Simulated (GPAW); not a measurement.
Input of a GPAW 26.7.0 run:

File run.py:

```python
from ase import Atoms
from ase.filters import FrechetCellFilter
from ase.io import write
from ase.optimize import BFGS
from ase.units import GPa
from gpaw import GPAW, PW, setup_paths

setup_paths.insert(0, '.')

atoms = Atoms(['As', 'B'],
              cell=[[0.0, 2.3885, 2.3885],
                    [2.3885, 0.0, 2.3885],
                    [2.3885, 2.3885, 0.0]],
              scaled_positions=[[0.75, 0.75, 0.75],
                                [0.0, 0.0, 0.0]],
              pbc=True)

calc = GPAW(mode=PW(800),
            xc='PBEsol',
            kpts={'size': (10, 10, 10), 'gamma': True},
            occupations={'name': 'fermi-dirac', 'width': 0.05},
            nbands=11,
            convergence={'density': 1e-05, 'forces': 0.0001},
            maxiter=150,
            txt='gpaw.txt')
atoms.calc = calc
opt = BFGS(FrechetCellFilter(atoms, scalar_pressure=5 * GPa), trajectory='relax.traj', logfile='-')
done = opt.run(fmax=0.02, steps=60)
calc.write('gs.gpw')
write('result.traj', atoms)
print('Converged:', done)
print('Cell:', atoms.cell.cellpar().round(4))
print('Volume:', round(atoms.get_volume(), 4))
print(atoms.get_scaled_positions().round(5))
```

Potentials or basis: PAW data sets generated in the run's folder for this functional, pw.

Command:

```bash
$ gpaw-setup -f PBEsol As B
$ OMP_NUM_THREADS=1 python run.py
```

**Question.** Estimate the space group after relaxing (to 0.05 Å).

**Answer.** F-43m (No. 216).

**Question.** What does it give for the relaxed volume?

**Answer.** 13.15 Å³/atom.

**Question.** Predict the relaxed cell.

**Answer.** a = 3.338 Å, b = 3.338 Å, c = 3.338 Å, α = 60.00°, β = 60.00°, γ = 60.00°.

**Question.** What does it give for the band gap on the k mesh?

**Answer.** 1.05 eV, indirect (least direct gap 3.31 eV).

Final structure:
```
As B
1.0
     0.00000    2.36013    2.36013
     2.36013    0.00000    2.36013
     2.36013    2.36013    0.00000
As B
1 1
Cartesian
  3.5402 3.5402 3.5402
  0.0000 0.0000 0.0000
```

Caveat: the real-space grid changes only in steps as the cell moves. PBEsol gaps usually lie below the measured ones, often by a third to a half.

Time and hardware: the PBEsol cell relaxation behind this (2 atoms in its input) took 87 s of wall time on one thread of Intel Xeon at 2.5 GHz (Skylake/Cascade Lake). The host was shared with other jobs.
